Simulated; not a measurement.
**LaSe (rocksalt): zero-pressure volume and bulk modulus with revPBE**

What volume and stiffness does revPBE give for LaSe (rocksalt)?

Program: an electronic-structure code. Level of theory: DFT revPBE, scalar-relativistic, plane waves, PAW. These are calculated values, not measurements.

3 further runs of the same task are left out: 2 for a known fault of the program, 1 that didn't finish.

**Measured values to compare with.**

“Elastic constants and high-pressure structural transitions in lanthanum monochalcogenides from experiment and theory”, 2007, arxiv:cond-mat/0701778 reports, for a powder of LaSe: lattice constant a 6.067 Å.

The runs below are set against these values where they give the same quantity.

**1. The structure to begin with**

The structure is cubic, space group Fm-3m (No. 225). The conventional cell has a = 6.048 Å, b = 6.048 Å, c = 6.048 Å, α = 90.00°, β = 90.00°, γ = 90.00°. Around La (site symmetry m-3m) lie 6 Se at 3.02 Å. Around Se (site symmetry m-3m) lie 6 La at 3.02 Å.

Coordinates:

```
CELL_PARAMETERS angstrom
0.00000 3.02400 3.02400
3.02400 0.00000 3.02400
3.02400 3.02400 0.00000
ATOMIC_POSITIONS crystal
La 0.50000 0.50000 0.50000
Se 0.00000 0.00000 0.00000
```

An earlier run on this cell at PBE gave 2.03 GPa at 27.653 Å³/atom (6×6×6 mesh), metallic.

**2. At the given cell**

File input.yaml:

```yaml
crystal:
  lattice:
    - [0.0, 3.0240000793, 3.0240000793]
    - [3.0240000793, 0.0, 3.0240000793]
    - [3.0240000793, 3.0240000793, 0.0]
  atoms:
    - { symbol: La, position: [0.5, 0.5, 0.5] }
    - { symbol: Se, position: [0.0, 0.0, 0.0] }
basis:
  ecutwfc: 420
  ecutrho_ratio: 4
kpoints:
  mp_grid: { grid: [6, 6, 6] }
hamiltonian:
  xc: revpbe
scf:
  occupations: { method: gaussian, width: 0.05 }
output:
  forces: true
  stress: true
  eigenvalues: true
```

On the command line:

```bash
> dft run input.yaml --threads 4 --pin off --max-ram 6144MiB --backend cpu --events-out ev --progress --plain --runs-dir out
```

Output, cut to the lines that bear on the results:

```text
Warning: RAYON_NUM_THREADS=4 ignored (pool sized by the plan → 4); use --threads N
[...]
Pseudopotentials: kind: paw
Pseudopotential: La, paw, valence charge 11, recommended cutoff 420 eV (normal), La.paw
Pseudopotential: Se, paw, valence charge 16, recommended cutoff 420 eV (normal), Se.paw
Functional definition: revPBE
[...]
Crystal: 2 atoms, lattice volume = 55.306 Å³
Basis set: ecut = 420 eV, 1067 PW (Γ), exchange–correlation on 60×60×60 points (8 copies of the dense FFT grid, shifted against one another)
Bands: 18, of which v1, the nominal top of the filled ones, is band 14 counted from 1 (13 counted from 0)
Symmetry: 48 space group operations
Space group: Fm-3m (ITA 225), of the structure as read, at distance tolerance 3.8e-5 Å
k-points: 16 of 216
[...]
SCF iter   1: F=—  HF=-11734.273239 eV  |F-HF|=—  |Δ(HF+E_count)|=         —  Δρ=2.06e-3  dr2=1.62e-3  ethr=1.77e-3  ⟨swp⟩=4.1  Hψ=1139  notcnv=0
[...]
SCF iter   6: F=-11734.272529 eV  HF=-11734.272529 eV  |F-HF|=1.50e-8  |Δ(HF+E_count)|=   4.61e-7  Δρ=6.06e-6  dr2=2.67e-8  ethr=3.70e-10  ⟨swp⟩=6.7  Hψ=1360  notcnv=0
[...]
SCF converged after 6 iterations
Free energy (F): -11734.272529 eV
[...]
E sigma→0 (E₀):  -11734.271513 eV
Entropy (-TS):   -0.002031 eV (-1.015 meV/atom)
Fermi energy:    12.479171 eV
[...]
--- Forces (eV/Å), atoms counted from 1 ---
  atom   1  La     0.00000000    -0.00000000    -0.00000000
  atom   2  Se     0.00000000    -0.00000000     0.00000000
[...]
--- Stress (GPa, compression-positive) ---
        3.311081       0.000000       0.000000
        0.000000       3.311081       0.000000
        0.000000       0.000000       3.311081
  P = ⅓ Tr σ = 3.3111 GPa (33.111 kbar)
--- Band table (eV; the first three rows and the last of 16) ---
  k-point 0: bands = ["-36.1139", "-36.1139", "-36.1046", "-36.1046", "-36.1046", "-20.9047", "-4.5018", "-4.5018", "-4.5018", "-1.7973", "9.3893", "9.3893", "9.3893", "12.4901", "12.4901", "12.4901", "13.3750", "13.3750"]
[...]
```

It took 0.42 s on 4 threads of Intel Xeon Platinum 8488C (Sapphire Rapids), shared host; peak memory 0.41 GiB.

This gives: volume 27.653 Å³/atom, pressure 3.31 GPa, metallic.

**3. Stepping to 28.264 Å³/atom**

input.yaml, as its differences from that of step 2:

```diff
@@ -2,5 +2,5 @@
   lattice:
-    - [0.0, 3.0240000793, 3.0240000793]
-    - [3.0240000793, 0.0, 3.0240000793]
-    - [3.0240000793, 3.0240000793, 0.0]
+    - [0.0, 3.0460888052, 3.0460888052]
+    - [3.0460888052, 0.0, 3.0460888052]
+    - [3.0460888052, 3.0460888052, 0.0]
   atoms:
```

On the command line:

```bash
> dft run input.yaml --threads 4 --pin off --max-ram 6144MiB --backend cpu --events-out ev --progress --plain --runs-dir out
```

Output, cut to the lines that bear on the results:

```text
Warning: RAYON_NUM_THREADS=4 ignored (pool sized by the plan → 4); use --threads N
[...]
Pseudopotentials: kind: paw
Pseudopotential: La, paw, valence charge 11, recommended cutoff 420 eV (normal), La.paw
Pseudopotential: Se, paw, valence charge 16, recommended cutoff 420 eV (normal), Se.paw
Functional definition: revPBE
[...]
Crystal: 2 atoms, lattice volume = 56.527 Å³
Basis set: ecut = 420 eV, 1067 PW (Γ), exchange–correlation on 60×60×60 points (8 copies of the dense FFT grid, shifted against one another)
Bands: 18, of which v1, the nominal top of the filled ones, is band 14 counted from 1 (13 counted from 0)
Symmetry: 48 space group operations
Space group: Fm-3m (ITA 225), of the structure as read, at distance tolerance 3.8e-5 Å
k-points: 16 of 216
[...]
SCF iter   1: F=—  HF=-11734.292146 eV  |F-HF|=—  |Δ(HF+E_count)|=         —  Δρ=2.08e-3  dr2=1.62e-3  ethr=1.77e-3  ⟨swp⟩=4.1  Hψ=1149  notcnv=0
[...]
SCF iter   6: F=-11734.291341 eV  HF=-11734.291341 eV  |F-HF|=2.33e-8  |Δ(HF+E_count)|=   6.41e-7  Δρ=7.55e-6  dr2=4.53e-8  ethr=3.70e-10  ⟨swp⟩=4.8  Hψ=1302  notcnv=0
[...]
SCF converged after 6 iterations
Free energy (F): -11734.291341 eV
[...]
E sigma→0 (E₀):  -11734.290278 eV
Entropy (-TS):   -0.002128 eV (-1.064 meV/atom)
Fermi energy:    12.191201 eV
[...]
--- Forces (eV/Å), atoms counted from 1 ---
  atom   1  La     0.00000000    -0.00000000    -0.00000000
  atom   2  Se     0.00000000     0.00000000     0.00000000
[...]
--- Stress (GPa, compression-positive) ---
        1.660131       0.000000      -0.000000
        0.000000       1.660131      -0.000000
        0.000000      -0.000000       1.660131
  P = ⅓ Tr σ = 1.6601 GPa (16.601 kbar)
--- Band table (eV; the first three rows and the last of 16) ---
  k-point 0: bands = ["-36.4030", "-36.4030", "-36.3942", "-36.3942", "-36.3942", "-21.2623", "-4.8601", "-4.8601", "-4.8601", "-2.0455", "9.1010", "9.1010", "9.1010", "12.2089", "12.2089", "12.2089", "13.0659", "13.0659"]
[...]
```

It took 0.42 s on 4 threads of Intel Xeon Platinum 8488C (Sapphire Rapids), shared host; peak memory 0.41 GiB.

This gives: volume 28.264 Å³/atom, pressure 1.66 GPa, metallic.

**4. Stepping to 28.960 Å³/atom**

input.yaml, as its differences from that of step 3:

```diff
@@ -2,5 +2,5 @@
   lattice:
-    - [0.0, 3.0460888052, 3.0460888052]
-    - [3.0460888052, 0.0, 3.0460888052]
-    - [3.0460888052, 3.0460888052, 0.0]
+    - [0.0, 3.0709210841, 3.0709210841]
+    - [3.0709210841, 0.0, 3.0709210841]
+    - [3.0709210841, 3.0709210841, 0.0]
   atoms:
```

On the command line:

```bash
> dft run input.yaml --threads 4 --pin off --max-ram 6144MiB --backend cpu --events-out ev --progress --plain --runs-dir out
```

Output, cut to the lines that bear on the results:

```text
Warning: RAYON_NUM_THREADS=4 ignored (pool sized by the plan → 4); use --threads N
[...]
Pseudopotentials: kind: paw
Pseudopotential: La, paw, valence charge 11, recommended cutoff 420 eV (normal), La.paw
Pseudopotential: Se, paw, valence charge 16, recommended cutoff 420 eV (normal), Se.paw
Functional definition: revPBE
[...]
Crystal: 2 atoms, lattice volume = 57.921 Å³
Basis set: ecut = 420 eV, 1139 PW (Γ), exchange–correlation on 60×60×60 points (8 copies of the dense FFT grid, shifted against one another)
Bands: 18, of which v1, the nominal top of the filled ones, is band 14 counted from 1 (13 counted from 0)
Symmetry: 48 space group operations
Space group: Fm-3m (ITA 225), of the structure as read, at distance tolerance 3.9e-5 Å
k-points: 16 of 216
[...]
SCF iter   1: F=—  HF=-11734.299286 eV  |F-HF|=—  |Δ(HF+E_count)|=         —  Δρ=2.08e-3  dr2=1.57e-3  ethr=1.77e-3  ⟨swp⟩=4.1  Hψ=1142  notcnv=0
[...]
SCF iter   6: F=-11734.298398 eV  HF=-11734.298398 eV  |F-HF|=2.71e-8  |Δ(HF+E_count)|=   7.61e-7  Δρ=8.55e-6  dr2=6.31e-8  ethr=3.70e-10  ⟨swp⟩=4.2  Hψ=1326  notcnv=0
[...]
SCF converged after 6 iterations
Free energy (F): -11734.298398 eV
[...]
E sigma→0 (E₀):  -11734.297291 eV
Entropy (-TS):   -0.002214 eV (-1.107 meV/atom)
Fermi energy:    11.875063 eV
[...]
--- Forces (eV/Å), atoms counted from 1 ---
  atom   1  La     0.00000000    -0.00000000     0.00000000
  atom   2  Se     0.00000000    -0.00000000    -0.00000000
[...]
--- Stress (GPa, compression-positive) ---
       -0.001329      -0.000000       0.000000
       -0.000000      -0.001329       0.000000
        0.000000      -0.000000      -0.001329
  P = ⅓ Tr σ = -0.0013 GPa (-0.013 kbar)
--- Band table (eV; the first three rows and the last of 16) ---
  k-point 0: bands = ["-36.7185", "-36.7185", "-36.7103", "-36.7103", "-36.7103", "-21.6549", "-5.2530", "-5.2530", "-5.2530", "-2.3152", "8.7870", "8.7870", "8.7870", "11.9006", "11.9006", "11.9006", "12.6941", "12.7275"]
[...]
```

It took 0.46 s on 4 threads of Intel Xeon Platinum 8488C (Sapphire Rapids), shared host; peak memory 0.41 GiB.

Result: volume 28.960 Å³/atom, pressure 0.00 GPa, metallic.

**5. Volume × 0.98 of the new zero**

input.yaml, as its differences from that of step 4:

```diff
@@ -2,5 +2,5 @@
   lattice:
-    - [0.0, 3.0709210841, 3.0709210841]
-    - [3.0709210841, 0.0, 3.0709210841]
-    - [3.0709210841, 3.0709210841, 0.0]
+    - [0.0, 3.0503102545, 3.0503102545]
+    - [3.0503102545, 0.0, 3.0503102545]
+    - [3.0503102545, 3.0503102545, 0.0]
   atoms:
```

On the command line:

```bash
> dft run input.yaml --threads 4 --pin off --max-ram 6144MiB --backend cpu --events-out ev --progress --plain --runs-dir out
```

Output, cut to the lines that bear on the results:

```text
Warning: RAYON_NUM_THREADS=4 ignored (pool sized by the plan → 4); use --threads N
[...]
Pseudopotentials: kind: paw
Pseudopotential: La, paw, valence charge 11, recommended cutoff 420 eV (normal), La.paw
Pseudopotential: Se, paw, valence charge 16, recommended cutoff 420 eV (normal), Se.paw
Functional definition: revPBE
[...]
Crystal: 2 atoms, lattice volume = 56.763 Å³
Basis set: ecut = 420 eV, 1067 PW (Γ), exchange–correlation on 60×60×60 points (8 copies of the dense FFT grid, shifted against one another)
Bands: 18, of which v1, the nominal top of the filled ones, is band 14 counted from 1 (13 counted from 0)
Symmetry: 48 space group operations
Space group: Fm-3m (ITA 225), of the structure as read, at distance tolerance 3.8e-5 Å
k-points: 16 of 216
[...]
SCF iter   1: F=—  HF=-11734.294313 eV  |F-HF|=—  |Δ(HF+E_count)|=         —  Δρ=2.07e-3  dr2=1.59e-3  ethr=1.77e-3  ⟨swp⟩=4.1  Hψ=1152  notcnv=0
[...]
SCF iter   6: F=-11734.293565 eV  HF=-11734.293565 eV  |F-HF|=2.39e-8  |Δ(HF+E_count)|=   6.51e-7  Δρ=7.65e-6  dr2=4.68e-8  ethr=3.70e-10  ⟨swp⟩=4.8  Hψ=1311  notcnv=0
[...]
SCF converged after 6 iterations
Free energy (F): -11734.293565 eV
[...]
E sigma→0 (E₀):  -11734.292493 eV
Entropy (-TS):   -0.002144 eV (-1.072 meV/atom)
Fermi energy:    12.136896 eV
[...]
--- Forces (eV/Å), atoms counted from 1 ---
  atom   1  La     0.00000000    -0.00000000     0.00000000
  atom   2  Se     0.00000000    -0.00000000    -0.00000000
[...]
--- Stress (GPa, compression-positive) ---
        1.363475       0.000000       0.000000
        0.000000       1.363475       0.000000
        0.000000      -0.000000       1.363475
  P = ⅓ Tr σ = 1.3635 GPa (13.635 kbar)
--- Band table (eV; the first three rows and the last of 16) ---
  k-point 0: bands = ["-36.4573", "-36.4573", "-36.4487", "-36.4487", "-36.4487", "-21.3298", "-4.9276", "-4.9276", "-4.9276", "-2.0920", "9.0468", "9.0468", "9.0468", "12.1559", "12.1559", "12.1559", "13.0077", "13.0077"]
[...]
```

Run time: 0.47 s. Hardware: 4 threads of Intel Xeon Platinum 8488C (Sapphire Rapids), shared host; peak memory 0.42 GiB.

This gives: volume 28.381 Å³/atom, pressure 1.36 GPa, a metal on this mesh.

**6. Volume × 1.02 of the new zero**

input.yaml, as its differences from that of step 5:

```diff
@@ -2,5 +2,5 @@
   lattice:
-    - [0.0, 3.0503102545, 3.0503102545]
-    - [3.0503102545, 0.0, 3.0503102545]
-    - [3.0503102545, 3.0503102545, 0.0]
+    - [0.0, 3.0912589025, 3.0912589025]
+    - [3.0912589025, 0.0, 3.0912589025]
+    - [3.0912589025, 3.0912589025, 0.0]
   atoms:
```

On the command line:

```bash
> dft run input.yaml --threads 4 --pin off --max-ram 6144MiB --backend cpu --events-out ev --progress --plain --runs-dir out
```

Output, cut to the lines that bear on the results:

```text
Warning: RAYON_NUM_THREADS=4 ignored (pool sized by the plan → 4); use --threads N
[...]
Pseudopotentials: kind: paw
Pseudopotential: La, paw, valence charge 11, recommended cutoff 420 eV (normal), La.paw
Pseudopotential: Se, paw, valence charge 16, recommended cutoff 420 eV (normal), Se.paw
Functional definition: revPBE
[...]
Crystal: 2 atoms, lattice volume = 59.079 Å³
Basis set: ecut = 420 eV, 1139 PW (Γ), exchange–correlation on 60×60×60 points (8 copies of the dense FFT grid, shifted against one another)
Bands: 18, of which v1, the nominal top of the filled ones, is band 14 counted from 1 (13 counted from 0)
Symmetry: 48 space group operations
Space group: Fm-3m (ITA 225), of the structure as read, at distance tolerance 3.9e-5 Å
k-points: 16 of 216
[...]
SCF iter   1: F=—  HF=-11734.294811 eV  |F-HF|=—  |Δ(HF+E_count)|=         —  Δρ=2.06e-3  dr2=1.50e-3  ethr=1.77e-3  ⟨swp⟩=4.1  Hψ=1141  notcnv=0
[...]
SCF iter   7: F=-11734.293893 eV  HF=-11734.293893 eV  |F-HF|=1.00e-8  |Δ(HF+E_count)|=   6.65e-8  Δρ=5.60e-6  dr2=1.10e-8  ethr=3.70e-10  ⟨swp⟩=5.4  Hψ=1256  notcnv=0
[...]
SCF converged after 7 iterations
Free energy (F): -11734.293893 eV
[...]
E sigma→0 (E₀):  -11734.292759 eV
Entropy (-TS):   -0.002269 eV (-1.134 meV/atom)
Fermi energy:    11.621826 eV
[...]
--- Forces (eV/Å), atoms counted from 1 ---
  atom   1  La     0.00000000    -0.00000000    -0.00000000
  atom   2  Se    -0.00000000     0.00000000     0.00000000
[...]
--- Stress (GPa, compression-positive) ---
       -1.220831       0.000000      -0.000000
        0.000000      -1.220831       0.000000
       -0.000000       0.000000      -1.220831
  P = ⅓ Tr σ = -1.2208 GPa (-12.208 kbar)
--- Band table (eV; the first three rows and the last of 16) ---
  k-point 0: bands = ["-36.9690", "-36.9690", "-36.9611", "-36.9611", "-36.9611", "-21.9693", "-5.5674", "-5.5674", "-5.5674", "-2.5291", "8.5376", "8.5376", "8.5376", "11.6539", "11.6539", "11.6539", "12.3302", "12.4571"]
[...]
```

It took 0.45 s on 4 threads of Intel Xeon Platinum 8488C (Sapphire Rapids), shared host; peak memory 0.42 GiB.

In short: volume 29.540 Å³/atom, pressure -1.22 GPa, a metal on this mesh.

**7. Volume × 0.96 of the new zero**

input.yaml, as its differences from that of step 6:

```diff
@@ -2,5 +2,5 @@
   lattice:
-    - [0.0, 3.0912589025, 3.0912589025]
-    - [3.0912589025, 0.0, 3.0912589025]
-    - [3.0912589025, 3.0912589025, 0.0]
+    - [0.0, 3.0294170628, 3.0294170628]
+    - [3.0294170628, 0.0, 3.0294170628]
+    - [3.0294170628, 3.0294170628, 0.0]
   atoms:
```

On the command line:

```bash
> dft run input.yaml --threads 4 --pin off --max-ram 6144MiB --backend cpu --events-out ev --progress --plain --runs-dir out
```

Output, cut to the lines that bear on the results:

```text
Warning: RAYON_NUM_THREADS=4 ignored (pool sized by the plan → 4); use --threads N
[...]
Pseudopotentials: kind: paw
Pseudopotential: La, paw, valence charge 11, recommended cutoff 420 eV (normal), La.paw
Pseudopotential: Se, paw, valence charge 16, recommended cutoff 420 eV (normal), Se.paw
Functional definition: revPBE
[...]
Crystal: 2 atoms, lattice volume = 55.604 Å³
Basis set: ecut = 420 eV, 1067 PW (Γ), exchange–correlation on 60×60×60 points (8 copies of the dense FFT grid, shifted against one another)
Bands: 18, of which v1, the nominal top of the filled ones, is band 14 counted from 1 (13 counted from 0)
Symmetry: 48 space group operations
Space group: Fm-3m (ITA 225), of the structure as read, at distance tolerance 3.8e-5 Å
k-points: 16 of 216
[...]
SCF iter   1: F=—  HF=-11734.279072 eV  |F-HF|=—  |Δ(HF+E_count)|=         —  Δρ=2.06e-3  dr2=1.62e-3  ethr=1.77e-3  ⟨swp⟩=4.1  Hψ=1153  notcnv=0
[...]
SCF iter   6: F=-11734.278287 eV  HF=-11734.278287 eV  |F-HF|=2.17e-8  |Δ(HF+E_count)|=   5.53e-7  Δρ=6.89e-6  dr2=3.35e-8  ethr=3.70e-10  ⟨swp⟩=6.8  Hψ=1375  notcnv=0
[...]
SCF converged after 6 iterations
Free energy (F): -11734.278287 eV
[...]
E sigma→0 (E₀):  -11734.277259 eV
Entropy (-TS):   -0.002056 eV (-1.028 meV/atom)
Fermi energy:    12.407948 eV
[...]
--- Forces (eV/Å), atoms counted from 1 ---
  atom   1  La     0.00000000    -0.00000000     0.00000000
  atom   2  Se     0.00000000    -0.00000000     0.00000000
[...]
--- Stress (GPa, compression-positive) ---
        2.890386       0.000000       0.000000
        0.000000       2.890386      -0.000000
        0.000000       0.000000       2.890386
  P = ⅓ Tr σ = 2.8904 GPa (28.904 kbar)
--- Band table (eV; the first three rows and the last of 16) ---
  k-point 0: bands = ["-36.1855", "-36.1855", "-36.1763", "-36.1763", "-36.1763", "-20.9932", "-4.5905", "-4.5905", "-4.5905", "-1.8589", "9.3178", "9.3178", "9.3178", "12.4205", "12.4205", "12.4205", "13.2985", "13.2985"]
[...]
```

Run time: 0.44 s. Hardware: 4 threads of Intel Xeon Platinum 8488C (Sapphire Rapids), shared host; peak memory 0.41 GiB.

In short: volume 27.802 Å³/atom, pressure 2.89 GPa, a metal on this mesh.

**8. Volume × 1.04 of the new zero**

input.yaml, as its differences from that of step 7:

```diff
@@ -2,5 +2,5 @@
   lattice:
-    - [0.0, 3.0294170628, 3.0294170628]
-    - [3.0294170628, 0.0, 3.0294170628]
-    - [3.0294170628, 3.0294170628, 0.0]
+    - [0.0, 3.1113325747, 3.1113325747]
+    - [3.1113325747, 0.0, 3.1113325747]
+    - [3.1113325747, 3.1113325747, 0.0]
   atoms:
```

On the command line:

```bash
> dft run input.yaml --threads 4 --pin off --max-ram 6144MiB --backend cpu --events-out ev --progress --plain --runs-dir out
```

Output, cut to the lines that bear on the results:

```text
Warning: RAYON_NUM_THREADS=4 ignored (pool sized by the plan → 4); use --threads N
[...]
Pseudopotentials: kind: paw
Pseudopotential: La, paw, valence charge 11, recommended cutoff 420 eV (normal), La.paw
Pseudopotential: Se, paw, valence charge 16, recommended cutoff 420 eV (normal), Se.paw
Functional definition: revPBE
[...]
Crystal: 2 atoms, lattice volume = 60.238 Å³
Basis set: ecut = 420 eV, 1243 PW (Γ), exchange–correlation on 60×60×60 points (8 copies of the dense FFT grid, shifted against one another)
Bands: 18, of which v1, the nominal top of the filled ones, is band 14 counted from 1 (13 counted from 0)
Symmetry: 48 space group operations
Space group: Fm-3m (ITA 225), of the structure as read, at distance tolerance 3.9e-5 Å
k-points: 16 of 216
[...]
SCF iter   1: F=—  HF=-11734.282115 eV  |F-HF|=—  |Δ(HF+E_count)|=         —  Δρ=2.01e-3  dr2=1.39e-3  ethr=1.77e-3  ⟨swp⟩=4.1  Hψ=1144  notcnv=0
[...]
SCF iter   6: F=-11734.281054 eV  HF=-11734.281054 eV  |F-HF|=1.09e-9  |Δ(HF+E_count)|=   2.50e-9  Δρ=2.53e-6  dr2=2.85e-9  ethr=3.70e-10  ⟨swp⟩=5.6  Hψ=1279  notcnv=0
[...]
SCF converged after 6 iterations
Free energy (F): -11734.281054 eV
[...]
E sigma→0 (E₀):  -11734.279897 eV
Entropy (-TS):   -0.002313 eV (-1.156 meV/atom)
Fermi energy:    11.376983 eV
[...]
--- Forces (eV/Å), atoms counted from 1 ---
  atom   1  La     0.00000000    -0.00000000    -0.00000000
  atom   2  Se    -0.00000000     0.00000000     0.00000000
[...]
--- Stress (GPa, compression-positive) ---
       -2.311711       0.000000       0.000000
       -0.000000      -2.311711       0.000000
       -0.000000       0.000000      -2.311711
  P = ⅓ Tr σ = -2.3117 GPa (-23.117 kbar)
--- Band table (eV; the first three rows and the last of 16) ---
  k-point 0: bands = ["-37.2107", "-37.2107", "-37.2033", "-37.2033", "-37.2033", "-22.2729", "-5.8707", "-5.8707", "-5.8707", "-2.7345", "8.2979", "8.2979", "8.2979", "11.4156", "11.4156", "11.4156", "11.9810", "12.1962"]
[...]
```

It took 0.44 s on 4 threads of Intel Xeon Platinum 8488C (Sapphire Rapids), shared host; peak memory 0.42 GiB.

This gives: volume 30.119 Å³/atom, pressure -2.31 GPa, no gap.

**9. Energy and pressure against volume**

Energies have the smearing extrapolated to zero and count from the lowest point.

| volume (Å³/atom) | energy (meV/atom) | pressure (GPa) |
| --- | --- | --- |
| 27.802 | 10.02 | 2.89 |
| 28.381 | 2.40 | 1.36 |
| 28.960 | 0.00 | 0.00 |
| 29.540 | 2.27 | -1.22 |
| 30.119 | 8.70 | -2.31 |

volume (Å³/atom), energy (meV/atom) and a bar:
```
    27.80       10.0 ##############################
    28.38        2.4 #######
    28.96        0.0 
    29.54        2.3 #######
    30.12        8.7 ##########################
```

**10. What came out**

| quantity | value |
| --- | --- |
| V0 | 28.958 Å³/atom |
| B0 | 64 GPa |
| gap on the mesh | none (metal) |
| time in all | 3.1 s |

What this shows: revPBE puts the minimum at 28.96 Å³/atom, +4.7 % from the cell given, which stood at 2.0 GPa under PBE, with a bulk modulus of 64 GPa. A measured lattice constant a of LaSe is 6.067 Å (powder; “Elastic constants and high-pressure structural transitions in lanthanum monochalcogenides from experiment and theory”, 2007, arxiv:cond-mat/0701778); the calculated 6.142 Å misses it by +1.2 %. The calculation is for 0 K without zero-point motion. The PAW datasets were made for PBE. Spin polarisation wasn't allowed in this run.
